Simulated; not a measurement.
**What DFT gives for SrSeO3**

```
Sr Se O
1.0
     6.55885    0.00000    0.00000
     0.00000    5.46544    0.00000
    -1.33134    0.00000    4.24336
Sr Se O
2 2 6
Cartesian
  4.1393 1.3664 1.4737
  1.0882 4.0991 2.7696
  0.9420 1.3664 0.2712
  4.2855 4.0991 3.9722
  -0.1876 1.3664 2.8579
  5.4152 4.0991 1.3855
  1.9238 2.6535 0.7396
  3.3037 5.3862 3.5037
  3.3037 2.8120 3.5037
  1.9238 0.0792 0.7396
```

Level: PBE, no spin polarisation; 420 eV; 4×5×6 Γ-centred mesh; fermi-dirac occupations (width 0.1 eV); the program, fixed geometry.

Problem. What is the character of the valence top and the conduction bottom?

Solution. Within 0.7 eV of the edges, the states project mainly on O p (78 %) below the gap and on Se p (48 %) and O p (31 %) above it.

Problem. What is the band gap?

Solution. The gap is 3.90 eV, direct at the points sampled. A semilocal functional usually gives too small a gap.

Problem. Which element gives electrons and which takes them?

Solution. Bader charges in e: Sr +1.66, Se +1.97, O -1.21. In the mean Se gives up most and O takes most.

Problem. Which atom feels the largest force, and which way?

Solution. The largest is on Se4 (and as large on other atoms): 1.64 eV/Å, components (1.35, 0.00, -0.94). It makes 132° with the line to a nearest neighbour, O6 at 1.67 Å.

Problem. What do density and ELF say about some of the short contacts?

Solution. Se–O at 1.67 Å: least valence density 1.54 e/Å³ and ELF 0.71 there, a shared, covalent-like contact. Sr–O at 2.63 Å: least valence density 0.19 e/Å³ and ELF 0.08 there, a closed-shell (ionic or weak) contact. Both are smooth PAW fields, read partly inside the augmentation spheres.

Origin: a database entry at a rescaled volume. Caveats: atoms or cell far from equilibrium.

Timing: the run behind this (10 atoms in its input) took 2.1 min (wall time) on one thread (processor not recorded). The program was a development build.
